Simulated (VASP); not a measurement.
Runs of VASP 6.6.1 on HfS2. The structure is trigonal, space group P-3m1 (No. 164). The conventional cell has a = 3.640 Å, b = 3.640 Å, c = 6.056 Å, α = 90.00°, β = 90.00°, γ = 120.00°. Around Hf (site symmetry -3m) lie 6 S at 2.54 Å. S (site symmetry 3m) is surrounded by 3 Hf at 2.54 Å. The cell is a database's computed one.

| task | level | potentials or basis | spin | cell | k mesh | cutoff (eV) | smearing | gap on the mesh (eV) | pressure (GPa) | relaxed volume (Å³/atom) | largest force (eV/Å) |
| --- | --- | --- | --- | --- | --- | --- | --- | --- | --- | --- | --- |
| relaxation of cell and atoms | PBE | VASP PAW PBE potentials, release 64 (Hf_pv, S) | off | relaxed | 8 × 8 × 5 | 600 | fermi-dirac 0.05 eV | 1.26 | 0.0 | 25.36 | 0.01 |
| relaxation of cell and atoms | LDA | VASP PAW LDA potentials, release 64 (Hf_pv, S) | off | relaxed | 8 × 8 × 5 | 600 | fermi-dirac 0.05 eV | (b) | 0.0 | 20.74 | - |
| band structure | PBE | VASP PAW PBE potentials, release 64 (Hf_pv, S) | off | as given | 8 × 8 × 5 | 520 | fermi-dirac 0.05 eV | 1.22 | - | - | - |
| band structure | LDA | VASP PAW LDA potentials, release 64 (Hf_pv, S) | off | as given | 8 × 8 × 5 | 520 | fermi-dirac 0.05 eV | 1.06 | -4.2 | - | 0.25 |
| single point | PBE | VASP PAW PBE potentials, release 64 (Hf_pv, S) | off | as given | 8 × 8 × 5 | 520 | gaussian 0.011 eV | 1.22 | 1.3 | - | 0.15 |
| relaxation of cell and atoms | PBEsol | VASP PAW PBE potentials, release 64 (Hf_pv, S) | off | relaxed | 8 × 8 × 5 | 600 | fermi-dirac 0.05 eV | 0.97 | 0.0 | 22.04 | 0.01 |
| band structure | PBE | VASP PAW PBE potentials, release 64 (Hf_pv, S) | SOC, no magnetisation | as given | 6 × 6 × 4 | 520 | fermi-dirac 0.05 eV | - | 1.4 | - | (a) |

Question: Estimate the missing entries.

Answer: (a) 0.14; (b) 0.66.

Caveats: spin-orbit coupling is left out, which moves the levels of the heavy elements (some runs); this functional lacks dispersion, which binds the layers, so the pressure and a relaxed spacing across them are unreliable (some runs); an odd mesh through Γ misses points on the zone boundary, where band edges often lie (some runs); the PAW data sets were made with another functional, which shifts forces and pressure a little (some runs).

A k mesh can miss the band edges, and rows without SOC leave out spin-orbit coupling on Hf.

Wall times with 3 atoms in the input: PBE single point, 44 s; LDA band structure, 75 s; PBE band structure, 2.2 min; PBEsol cell relaxation, 7.2 min; PBE band structure with spin-orbit coupling, 7.4 min; LDA cell relaxation, 10 min; PBE cell relaxation, 11 min. They ran on one MPI rank of Intel Xeon Platinum 8488C (Sapphire Rapids). Launch command of the longest: `mpirun -np 1 vasp_std > vasp.out`. This isn't a like-for-like benchmark. The hosts were shared with other jobs.
